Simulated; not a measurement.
A crystal relaxed with r2SCAN has space group I-4 (No. 82) and a = 4.485 Å, c = 6.813 Å.

| atom | site | x | y | z |
| --- | --- | --- | --- | --- |
| B | 2c | 0.0000 | 0.5000 | 0.2500 |
| Xx | 2a | 0.0000 | 0.0000 | 0.0000 |
| O | 8g | 0.1580 | 0.2755 | 0.1325 |

r2SCAN gives an indirect gap of 5.52 eV, from N to Γ; the least direct gap is 6.00 eV at Γ. The HSE06 gap is indirect, 6.86 eV (N to Γ), below the direct gap of 7.30 eV at Γ. Meshes: r2SCAN 8×8×8, HSE06 4×4×4. r2SCAN's ε∞ is 2.8 along x and y, 2.9 along z.

Task: Which element is Xx?
A. As
B. P
C. Sb
D. N

Result: A. Xx is As: BAsO4 (started from an entry of an open crystallographic database). B is surrounded by 4 O at 1.47 Å; As is surrounded by 4 O at 1.69 Å; O is surrounded by 1 B at 1.47 Å and 1 As at 1.69 Å.

Calculated for a static, non-magnetic cell.

Spin-orbit coupling is left out.

The meshes of the hybrids are coarse, so their gaps aren't converged to the digits shown.

Time and hardware: 8 timed runs behind this (inputs of 6 atoms) needed 5.1 to 97 s of wall time each (median 48 s), on 2 threads of AMD EPYC 7R13 (Zen 3), plus one NVIDIA H100 GPU for 2 of the runs. The hosts were shared, so the times are rough. The program was a development build.
